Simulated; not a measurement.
# How much do the gradients of K2CaC2O6 depend on the method?

Cell: a COD entry whose atoms were relaxed with PBE, the cell held.

Space group R-3m:H (No. 166); a = 5.3800, c = 18.1200 Å, γ = 120.00°.

```
site  Wyckoff  site symmetry       x       y       z
   K       6c             3m  0.0000  0.0000  0.2091
  Ca       3a            -3m  0.0000  0.0000  0.0000
   C       6c             3m  0.0000  0.0000  0.5878
   O      18h             .m  0.1390  0.8610  0.5872
```

One atom of each set is listed; the run and its k-mesh use a cell of 11 atoms with edges of 6.79, 6.79, 6.79 Å.

First run. Method: Kohn–Sham DFT, PBE, plane waves and PAW, scalar-relativistic, 420 eV cutoff, Γ-centred 5×5×5 k-points, Fermi–Dirac smearing 0.02 eV.

```
site  V_zz (10²¹ V/m²)     η
   K              2.17  0.00
  Ca             -0.15  0.00
   C              2.60  0.00
   O             12.03  0.98
```

Second run. The same atoms and settings, except that the functional is r2SCAN and the cutoff is 500 eV.

Task: What does the second run give?

Result: 

| site | V_zz | η | change of V_zz |
| --- | --- | --- | --- |
| K | 2.28 | 0.00 | +0.11 |
| Ca | -0.15 | 0.00 | 0.00 |
| C | 3.10 | 0.00 | +0.50 |
| O | 12.47 | 0.98 | +0.44 |

The largest change of V_zz is on C, from 2.60 to 3.10. In per cent, |V_zz| changes by +5 on K, +19 on C, +4 on O (all sites that start above 0.5).

For the second run: The largest force is 0.5 eV/Å, so the atoms aren't at the calculated equilibrium and relaxing them would move these values.

Time and hardware: of two timed runs behind this (inputs of 11 atoms), the shorter needed 18 s of wall time and the longer 33 s, on one thread of Intel Xeon Platinum 8375C (Ice Lake). Launch command: `dft run input.yaml --threads 1 --pin off --max-ram 2560MiB --backend cpu --events-out ev --progress --plain --runs-dir out`. The hosts were shared, so the times are rough. The program was a development build.
